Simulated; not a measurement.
EuS, relaxed from a CuPt-type start to space group Fm-3m (read at 0.02 Å): what the numbers say

**What was measured.** “The Influence of Yb Doping and Sintering Conditions on the Magnetocaloric and Mechanical Properties of EuS”, 2022, pmc:9457925 reports, for a ceramic of EuS: lattice constant a 5.9691 Å.

“Crystal-field mediated electronic transitions of EuS up to 35 GPa”, 2022, pmc:8786971 reports, for a powder of EuS: band gap 1.72 eV (direct) at 300 K; bulk modulus 61.5 ± 0.5 GPa.

Method: PBEsol, scalar-relativistic; collinear spin; PAW, 420 eV, Γ-centred 10×10×10 mesh, 0.05 eV Gaussian smearing. The datasets are the program's generated set soft_2.

This is a trial structure: such lanthanide and actinide compounds mostly take the rock-salt structure.

The relaxed structure (symmetry read at 0.01 Å). Symmetry: Fm-3m, No. 225, cubic system. Conventional cell: a = 5.728 Å, b = 5.728 Å, c = 5.728 Å, α = 90.00°, β = 90.00°, γ = 90.00°. Around Eu (site symmetry m-3m) lie 6 S at 2.86 Å. S (site symmetry m-3m) has 6 Eu at 2.86 Å as nearest neighbours. (Shells end 15 % past the nearest neighbour.)

Q: Should it be a metal or an insulator?

A: Formal charges Eu²⁺, S²⁻ leave Eu²⁺ with an open 4f⁷ shell. Exchange should fill one spin channel of a half-filled shell and leave an insulator, so a metal points to the functional or the structure. The run still finds no gap: within 0.1 eV of the Fermi level the projected states are 82 % Eu 4f, 12 % Eu 5d.

Q: What moment should the f shell carry?

A: Hund's first rule gives Eu²⁺ with 7 f electrons 7 unpaired spins, a spin moment of 7 μB; the run has 6.66 μB on Eu (atomic spheres) and 6.81 f electrons on orthogonalised orbitals. The moment is close to the ion's, so in this run the shell is localised and nearly fully polarised.

Q: How stiff is it, in energy terms?

A: B0·V0 = 62.2 GPa × 23.49 Å³ = 9.12 eV/atom sets the scale: near the minimum ΔE ≈ ½ B0 V0 x², with x = V/V0 − 1, and a pressure of 0.6 GPa squeezes the volume by about 1 %. At the ends of the curve: x = −4.0 % predicts 7.3 meV/atom and the run gives 7.8; x = +4.0 % predicts 7.3 meV/atom and the run gives 6.9. The lopsidedness is anharmonic: atoms resist being pushed together more than being pulled apart.

All results together:

| Quantity | Value |
| --- | --- |
| Volume | 23.49 Å³/atom |
| Band gap | zero (metallic) |
| Density of states at the Fermi level | about 0.4 states/(eV·atom) |
| Magnetic state | ferromagnetic (the only order tried) |
| Site spin moments | Eu 6.66; S -0.06 μB |
| Spin moment of the cell | 6.93 μB |
| f electrons (orthogonalised atomic orbitals) | Eu 6.81 |
| Formation energy from the elements (0 K, uncorrected) | -2.27 eV/atom |
| Bulk modulus (Birch–Murnaghan) | 62 GPa |
| Pressure derivative B0′ | 3.6 |

**Against experiment.** A measured lattice constant a of EuS is 5.9691 Å (ceramic; “The Influence of Yb Doping and Sintering Conditions on the Magnetocaloric and Mechanical Properties of EuS”, 2022, pmc:9457925); the calculated 5.728 Å misses it by -4.0 %. The calculation is for a static lattice, without zero-point motion or thermal expansion, which are too small to cover a miss of this size. A measured gap of EuS is 1.72 eV (direct; 300 K; powder; “Crystal-field mediated electronic transitions of EuS up to 35 GPa”, 2022, pmc:8786971); the calculated 0.00 eV misses it by -1.72 eV. So large a miss can be the level of theory's own, or it may mean another phase, state or a wrong row. Kohn–Sham gaps of semilocal functionals mostly fall below measured ones. Spin–orbit coupling is left out here. Temperature and excitons aren't in the calculation. A measured bulk modulus of EuS is 61.5 GPa (quoted in “Crystal-field mediated electronic transitions of EuS up to 35 GPa”, 2022, pmc:8786971); the calculated 62 GPa misses it by +1.1 %.

Without a U the 4f levels of Eu lie too near the Fermi level, so their share of the states there, and what hangs on it, is overstated. No spin–orbit coupling, a notable omission for heavy elements. The run wasn't fully tested for a lower electronic state. Site moments are of spin, integrated over atomic spheres. No antiparallel order was tried.

Timing: 5 of the runs behind this (inputs of 2 atoms) took 15 to 21 s of wall time each (median 17 s), on 4 threads (processor not recorded). Launch command: `dft run input.yaml --threads 4 --pin off --max-ram 4096MiB --backend cpu --events-out ev --progress --plain --runs-dir out`. The program was a development build.
